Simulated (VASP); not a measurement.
Here is a VASP 6.6.1 calculation.

Contents of POSCAR:

```
Al2O3
1.0
    2.3988000139      1.3849478338      4.4627087000
   -2.3988000139      1.3849478338      4.4627087000
    0.0000000000     -2.7698956675      4.4627087000
Al O
4 6
Direct
    0.6931981500      0.6931981500      0.6931981500
    0.3068018500      0.3068018500      0.3068018500
    0.5000000000      0.5000000000      0.5000000000
    0.0000000000      0.0000000000      0.0000000000
    0.1079725200      0.3960377100      0.7203614700
    0.2796385300      0.8920274800      0.6039622900
    0.6039622900      0.2796385300      0.8920274800
    0.3960377100      0.7203614700      0.1079725200
    0.7203614700      0.1079725200      0.3960377100
    0.8920274800      0.6039622900      0.2796385300
```

Contents of INCAR.step1:

```
  PREC = Accurate
  ENCUT = 520
  EDIFF = 1E-6
  ISMEAR = -1
  SIGMA = 0.05
  LREAL = False
  LASPH = True
  NELM = 100
  ALGO = Normal
  ISIF = 2
  LWAVE = False
  LCHARG = True
```

KPOINTS.step1

```
regular mesh
0
Gamma
  5 5 5
```

Contents of INCAR.step2:

```
  PREC = Accurate
  ENCUT = 520
  EDIFF = 1E-6
  ISMEAR = 0
  SIGMA = 0.05
  LREAL = False
  LASPH = True
  NELM = 100
  ALGO = Normal
  ISIF = 2
  LWAVE = False
  LCHARG = False
  ICHARG = 11
```

The input KPOINTS.step2:

```
path GLB1,BZGX,QFP1Z,LP
10
line-mode
reciprocal
 0.0000000000  0.0000000000  0.0000000000  G
 0.5000000000  0.0000000000  0.0000000000  L

 0.5000000000  0.0000000000  0.0000000000  L
 0.5000000000  0.2308730922 -0.2308730922  B1

 0.7691269078  0.5000000000  0.2308730922  B
 0.5000000000  0.5000000000  0.5000000000  Z

 0.5000000000  0.5000000000  0.5000000000  Z
 0.0000000000  0.0000000000  0.0000000000  G

 0.0000000000  0.0000000000  0.0000000000  G
 0.3654365461  0.0000000000 -0.3654365461  X

 0.6345634539  0.3654365461  0.0000000000  Q
 0.5000000000  0.5000000000  0.0000000000  F

 0.5000000000  0.5000000000  0.0000000000  F
 0.6345634539  0.6345634539  0.2308730922  P1

 0.6345634539  0.6345634539  0.2308730922  P1
 0.5000000000  0.5000000000  0.5000000000  Z

 0.5000000000  0.0000000000  0.0000000000  L
 0.7691269078  0.3654365461  0.3654365461  P
```

Potentials or basis: VASP PAW LDA potentials, release 64 (Al, O).

Command:

```sh
$ cat potpaw_LDA.64/Al/POTCAR potpaw_LDA.64/O/POTCAR > POTCAR
$ cp INCAR.step1 INCAR
$ cp KPOINTS.step1 KPOINTS
$ mpirun -np 1 vasp_std > vasp.out
$ cp INCAR.step2 INCAR
$ cp KPOINTS.step2 KPOINTS
$ mpirun -np 1 vasp_std > vasp.out
```

(1) Predict the band gap along the path.

(2) Predict the band gap on the k mesh.

Results:

(1) 5.98 eV, indirect (least direct gap 6.01 eV).

(2) 5.99 eV, indirect (least direct gap 6.01 eV).

Caveat: the log is that of the step along the path at fixed density, whose energy, stress, charges and moments have no meaning.

The LDA band structure behind this (10 atoms in its input) took 3.9 min on one MPI rank of Intel Xeon Platinum 8375C (Ice Lake). The host was shared with other jobs.
